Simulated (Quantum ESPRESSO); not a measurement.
TiPbO3:

```xyz
5
Lattice="3.8796 0.0000 0.0000 0.0000 3.8796 0.0000 0.0000 0.0000 4.2859" Properties=species:S:1:pos:R:3 pbc="T T T"
Pb    0.0000    0.0000    0.5297
Ti    1.9398    1.9398    2.4966
O     1.9398    1.9398    4.2678
O     1.9398    0.0000    2.1179
O     0.0000    1.9398    2.1179
```

The cell is a database's computed one.

Base run:

- Program: Quantum ESPRESSO 7.5
- Functional: PBE
- Potentials or basis: PseudoDojo 0.4 FR PBE standard
- Cutoff: 1143 eV
- Density cutoff: 4572 eV
- k mesh: 4 × 4 × 4, shifted
- Occupations: fermi-dirac, width 0.05 eV
- Spin: spin-orbit coupling, no magnetisation

Its results: pressure 3.3 GPa; largest force 0.188 eV/Å; electronic dielectric tensor (diagonal) 7.23, 7.23, 6.58.

The run is repeated on the same cell with these changes: functional from PBE to PBEsol; potentials or basis from PseudoDojo 0.4 FR PBE standard to PseudoDojo 0.4 FR PBEsol standard. What comes out?

Pressure -2.7 GPa; largest force 0.288 eV/Å; electronic dielectric tensor (diagonal) 7.37, 7.37, 6.71.

Caveats: the cell is more than 3 GPa from zero pressure, which shifts response properties (some runs).

Two timed runs behind this (inputs of 5 atoms) needed 20 min of wall time each, on one thread of Arm Neoverse V2. The hosts were shared with other jobs, which can slow a run.
